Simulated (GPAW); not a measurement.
Crystal: MnS.

```
Mn S
1.0
     0.00000    2.47346    2.47346
     2.47346    0.00000    2.47346
     2.47346    2.47346    0.00000
Mn S
1 1
Direct
  0.00000 0.00000 0.00000
  0.75000 0.75000 0.75000
```

The cell is a database's computed one.

Base run:

| Property | Result |
| --- | --- |
| Program | GPAW 26.7.0 |
| Functional | PBEsol |
| Potentials or basis | PAW data sets generated in the run's folder for this functional |
| Cutoff | 600 eV |
| Basis | pw |
| k mesh | 9 × 9 × 9 |
| Occupations | fermi-dirac, width 0.05 eV |
| Spin | collinear spin, ferromagnetic start |
| Starting moments | [4.0, 0.0] μB |
| Hubbard terms | Mn d U = 6 eV |

Its results: pressure 61.5 GPa; net moment 4.77 μB per cell; site moments Mn +4.34; S +0.04 μB.

Question: The run is repeated on the same cell with these changes: hubbard terms from Mn d U = 6 eV to none. What comes out?

Answer: Pressure -2.3 GPa; net moment 0.22 μB per cell; site moments Mn +0.21; S -0.00 μB.

Caveats: the pressure on the cell as given is tens of GPa (some runs); a cell with one magnetic atom can't hold antiferromagnetic order, which such compounds often take (some runs); the moment fell far below its start of 4 μB, so a state of higher moment may lie lower in energy (some runs).

Wall times with 2 atoms in the input: PBEsol+U band structure, 71 s; PBEsol band structure, 1.7 min. They ran on one thread of Arm Neoverse V1. Each time covers all that its run computed. The hosts were shared, so the times are rough.
